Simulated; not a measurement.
A run of the program is set up as follows.

File input.yaml:

```yaml
crystal:
  lattice:
    - [-1.582345, 1.582345, 1.582345]
    - [1.582345, -1.582345, 1.582345]
    - [1.582345, 1.582345, -1.582345]
  atoms:
    - { symbol: W, position: [0.0, 0.0, 0.0] }
kpoints:
  mp_grid: { grid: [12, 12, 12] }
  band_path:
    path:
      - [0.0, 0.0, 0.0]
      - [0.5, -0.5, 0.5]
      - [0.0, 0.0, 0.5]
      - [0.0, 0.0, 0.0]
      - [0.25, 0.25, 0.25]
      - [0.5, -0.5, 0.5]
    npoints: 12
scf:
  occupations: { method: fermi_dirac, width: 0.05 }
hamiltonian:
  xc: r2scan
  pseudopotentials: { kind: all_electron, lapw: { basis_error: 0.001 } }
output:
  forces: true
  stress: true
  eigenvalues: true
```

Potentials or basis: all-electron LAPW, scalar-relativistic.

Command:

```console
$ dft run input.yaml --threads 1 --pin off --max-ram 3072MiB --backend cpu --events-out ev --progress --plain --runs-dir out
```

**Question.** What does it give for the band gap along the path?

**Answer.** None (metal or under the smearing width).

**Question.** Predict the pressure.

**Answer.** 1.6 GPa.

Levels at the corners of the path, in eV from the Fermi level:
| point | band 20 | band 21 | band 22 | band 23 | band 24 | band 25 |
| --- | --- | --- | --- | --- | --- | --- |
| Γ | -9.99 | -1.16 | -1.16 | -1.16 | 2.68 | 2.68 |
| H | -5.89 | -5.89 | 5.46 | 5.46 | 5.46 | 8.70 |
| N | -6.42 | -3.62 | 0.68 | 2.52 | 3.58 | 6.47 |
| Γ | -9.99 | -1.16 | -1.16 | -1.16 | 2.68 | 2.68 |
| P | -3.05 | -3.05 | -3.05 | 3.76 | 3.76 | 7.36 |
| H | -5.89 | -5.89 | 5.46 | 5.46 | 5.46 | 8.70 |

Caveat: spin-orbit coupling is left out, which moves the levels of the heavy elements.

The r2SCAN band structure behind this took 15 s on one thread of Arm Neoverse V1, with a peak memory of 0.31 GiB. The host was shared with other jobs. The program was a development build.
